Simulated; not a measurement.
MgF2 with an F vacancy: a ladder of calculations

Cell of run 1: a supercell of MgF2 (space group Pa-3) built from a Materials Project structure (computed, not necessarily an observed phase), with all atoms left at the host's positions.

```xyz
23
Lattice="0.0000 5.0123 5.0123 5.0123 0.0000 5.0123 5.0123 5.0123 0.0000" Properties=species:S:1:pos:R:3 pbc="T T T"
Mg    0.0000    2.5062    2.5062
Mg    5.0123    2.5062    2.5062
Mg    2.5062    2.5062    0.0000
Mg    2.5062    2.5062    5.0123
Mg    2.5062    0.0000    2.5062
Mg    2.5062    5.0123    2.5062
Mg    0.0000    0.0000    0.0000
Mg    5.0123    5.0123    5.0123
F     1.7038    5.8147    4.2100
F     5.8147    4.2100    6.7162
F     5.8147    4.2100    1.7038
F     4.2100    6.7162    5.8147
F     4.2100    1.7038    5.8147
F     3.3085    3.3085    3.3085
F     8.3208    8.3208    8.3208
F     1.7038    1.7038    1.7038
F     6.7162    6.7162    6.7162
F     5.8147    8.3208    4.2100
F     5.8147    3.3085    4.2100
F     4.2100    5.8147    8.3208
F     4.2100    5.8147    3.3085
F     8.3208    4.2100    5.8147
F     3.3085    4.2100    5.8147
```

Sites (sets of like atoms) are named by element and the number of their first atom in this list.

Relaxed positions (PBE, cell held):

```
CELL_PARAMETERS angstrom
0.00000 5.01234 5.01234
5.01234 0.00000 5.01234
5.01234 5.01234 0.00000
ATOMIC_POSITIONS crystal
Mg 0.49856 0.00432 0.99856
Mg 0.00009 0.49972 0.50009
Mg 0.00159 0.99910 0.49972
Mg 0.49781 0.50090 0.00417
Mg 0.99712 0.50090 0.99781
Mg 0.49958 0.99910 0.50159
Mg 0.99972 0.99910 0.99958
Mg 0.50417 0.50090 0.49712
F 0.83131 0.00606 0.33131
F 0.51242 0.83222 0.32637
F 0.00744 0.32853 0.82997
F 0.83406 0.32853 0.50744
F 0.32899 0.83222 0.01242
F 0.32997 0.32853 0.33406
F 0.82637 0.83222 0.82899
F 0.16970 0.17364 0.16809
F 0.66613 0.66766 0.67130
F 0.66809 0.17364 0.98856
F 0.17130 0.66766 0.49491
F 0.99491 0.66766 0.16613
F 0.48856 0.17364 0.66970
F 0.17214 0.98358 0.67214
F 0.66992 0.49024 0.16992
```

All runs are DFT with the program (plane waves and PAW, scalar-relativistic unless spin–orbit coupling is named, Γ-centred meshes, Fermi–Dirac smearing where given) in this cell. Start moments of run 1 as typed (μB): 0 0 0 0.5 0.5 0 0 0.5 0 0 0 0 0 0 0 0 0 0 0 0 0 0 0 by atom.

Run 1: PBE, parallel start moments, atoms at the host's positions; 420 eV, 3×3×3 k-points, smearing 0.01 eV.
Run 2: PBE, parallel start moments, atoms relaxed; 420 eV, 3×3×3 k-points, smearing 0.01 eV.
Run 3: r2SCAN, parallel start moments, at the relaxed atoms; 500 eV, 3×3×3 k-points, smearing 0.01 eV.

```
run  Mg4 V_zz (η)  F10 V_zz (η)  F11 V_zz (η)  F16 V_zz (η)  F17 V_zz (η)  absolute moment (μB)
  1   1.39 (0.49)  -5.07 (0.02)  -5.09 (0.01)  -5.27 (0.16)  -4.83 (0.11)                   1.0
  2             ?             ?             ?             ?             ?                     ?
  3   1.33 (0.37)  -4.86 (0.02)  -5.13 (0.04)  -5.17 (0.18)  -4.67 (0.15)                   1.0
```

V_zz in 10²¹ V/m²; 5 of the 11 sets of like atoms are followed.

Task: Estimate the row of run 2.

Result: Mg4: 1.38 (0.42); F10: -4.94 (0.01); F11: -5.19 (0.03); F16: -5.25 (0.19); F17: -4.73 (0.15); absolute moment (μB): 1.0. It lies nearest to run 3, from whose tensors on these sites it differs by 0.10 at most (largest principal value of the difference, on Mg4). Taken one at a time, the positions of the atoms (as given or relaxed) move the tensors on these sites by up to 0.28 (largest principal value of the change, on F11), the functional (r2SCAN with its higher cutoff) by 0.10 (Mg4).

The defect repeats with the cell of 23 atoms, so it feels its images: sites between two images don't show the values beside a lone defect, and zeros or small values of η there can come from the images' arrangement. F and Mg carry a gradient in the pure host already, so the values there aren't the defect's effect alone. The relaxation keeps the symmetry of the vacancy's site, so distortions that break it, Jahn–Teller ones too, aren't explored. In run 3 the program didn't check the stability of the electronic state in full, so a lower one may lie near. In run 1 the atoms aren't at the calculated equilibrium (largest force 0.15 eV/Å).

Time and hardware: 3 timed runs behind this (inputs of 23 atoms) took 71 s to 4.2 min of wall time each, on one thread of Arm Neoverse V1. Launch command: `dft run input.yaml --threads 1 --pin off --max-ram 3072MiB --backend cpu --events-out ev --progress --plain --runs-dir out`. The machines were shared, so the times are rough. The program was a development build.
